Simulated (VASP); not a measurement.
## PrZn under changes of volume

One of the cells (24.659 Å³/atom); the others are scaled copies at fixed shape and fractional positions:

```
Pr Zn
1.0
     3.66722    0.00000    0.00000
     0.00000    3.66722    0.00000
     0.00000    0.00000    3.66722
Pr Zn
1 1
Direct
  0.00000 0.00000 0.00000
  0.50000 0.50000 0.50000
```

| Property | Result |
| --- | --- |
| Program | VASP 6.6.1 |
| Functional | r2SCAN |
| Potentials or basis | VASP PAW PBE potentials, release 64 (Pr, Zn) |
| Cutoff | 520 eV |
| k mesh | 7 × 7 × 7 |
| Occupations | fermi-dirac, width 0.05 eV |
| Spin | collinear spin, ferromagnetic start |
| Starting moments | [2.0, 0.0] μB |

| volume (Å³/atom) | energy over the lowest point (meV/atom) | pressure (GPa) |
| --- | --- | --- |
| 23.653 | 14.26 | 3.2 |
| 24.156 | 6.13 | 2.0 |
| 24.659 | 1.25 | 1.0 |
| 25.666 | 0.00 | -0.6 |
| 26.169 | ? | ? |

Problem. What does the run at 26.169 Å³/atom give?

Solution. Energy over the lowest point 3.05 meV/atom; pressure -1.4 GPa.

Worked out: A Birch-Murnaghan fit of order 2 (a polynomial in V^(-2/3)) to the other rows has its minimum at 25.27 Å³/atom with B0 = V·E''(V) = 42 GPa. It gives 3.11 meV/atom at 26.169 Å³/atom, against the run's 3.05, and -dE/dV = -1.3 GPa, against -1.4.

Energies are extrapolated to zero smearing.

Caveats: the magnetic or orbital state may not be the lowest; the PAW data sets were made with another functional, which shifts forces and pressure a little; without U or exact exchange the f levels are misplaced, which can close gaps and shift moments and volumes.

Timing: 5 timed runs behind this (r2SCAN equation of state; inputs of 2 atoms) needed 2.8 to 3.9 min of wall time each (median 3.2 min), on one MPI rank of AMD EPYC 7R13 (Zen 3). Launch command: `mpirun -np 1 vasp_std > vasp.out`. The hosts were shared, so the times are rough.
